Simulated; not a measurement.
Crystal: GeSe.

```
Se Ge
1.0
     0.00000    2.80845    2.80845
     2.80845    0.00000    2.80845
     2.80845    2.80845    0.00000
Se Ge
1 1
Direct
  0.50000 0.50000 0.50000
  0.00000 0.00000 0.00000
```

Measurements of this composition are mostly on another form, of space group No. 62.

- Program: an electronic-structure code
- Task: relaxation of cell and atoms
- Functional: RPBE
- Potentials or basis: built-in PAW
- Cutoff: 420 eV (not typed: the program's choice for these potentials)
- k mesh: 8 × 8 × 8
- Occupations: fermi-dirac, width 0.05 eV
- Spin: no spin polarisation

At the start: volume 22.15 Å³/atom.

**Question.** Where does the relaxation end?

**Answer.** It ends after 5 steps and the volume is 23.41 Å³/atom (+5.7 %); space group Fm-3m (No. 225, to 0.05 Å).

The path:
```
step  energy change (eV)  largest force (eV/Å)  volume (Å³)
   1              0.0000                0.0000        44.30
   2             -0.0184                0.0000        48.13
   3             -0.0240                0.0000        46.94
   4             -0.0241                0.0000        46.83
   5             -0.0243                0.0000        46.83
```

Final structure:
```
Se Ge
1.0
     0.00000    2.86083    2.86083
     2.86083    0.00000    2.86083
     2.86083    2.86083    0.00000
Se Ge
1 1
Direct
  0.50000 0.50000 0.50000
  0.00000 0.00000 0.00000
```

Caveat: the plane-wave basis is chosen anew once the cell has moved, so the energies of steps on either side of that aren't comparable; the PAW data sets come from PBE, with cores solved anew for the run's functional, which leaves a small shift of forces and pressure.

Cost: the RPBE cell relaxation behind this (2 atoms in its input) took 2.5 s (wall time) on 2 threads of Intel Xeon 6975P-C (Granite Rapids), with a peak memory of 0.41 GiB. Command: `dft run input.yaml --threads 2 --pin off --max-ram 5632MiB --backend cpu --events-out ev --progress --plain --runs-dir out`. The host was shared with other jobs. The program was a development build.
